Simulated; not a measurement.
Runs of the program on GaN. The structure is cubic, space group F-43m (No. 216). Conventional cell: a = 4.507 Å, b = 4.507 Å, c = 4.507 Å, α = 90.00°, β = 90.00°, γ = 90.00°. Ga (site symmetry -43m) has 4 N at 1.95 Å as nearest neighbours. Around N (site symmetry -43m) lie 4 Ga at 1.95 Å. The cell is a database's computed one.

```csv
task,level,potentials or basis,k mesh,cutoff (eV),basis error allowed,gap on the mesh (eV),pressure (GPa)
single point,HSE06,all-electron PAW datasets made for the crystal,6 × 6 × 6,490,-,(b),-1.2
band structure,r2SCAN,"all-electron LAPW, scalar-relativistic",10 × 10 × 10,422,0.001 eV/atom,2.15,-1.1
single point,PBE0,all-electron PAW datasets made for the crystal,6 × 6 × 6,490,-,3.67,(a)
single point,PBE,all-electron PAW datasets made for the crystal,6 × 6 × 6,440,-,1.73,4.9
```

Alike in all rows: no spin polarisation; cell as given; smearing fermi-dirac 0.05 eV.

Question: Fill in the values left out.

Answer: (a) -1.4; (b) 2.98.

A k mesh can miss the band edges, and the runs leave out spin-orbit coupling on Ga.

The runs don't all hold the same shells in valence.

Wall times with 2 atoms in the input: PBE single point, 5.4 s; r2SCAN band structure, 55 s; PBE0 single point, 3.8 min; HSE06 single point, 3.9 min. They ran on one thread of AMD EPYC 7R43 (Zen 3) or Intel Xeon at 2.5 GHz (Skylake/Cascade Lake). This isn't a like-for-like benchmark. The hosts were shared, and the program was a development build.
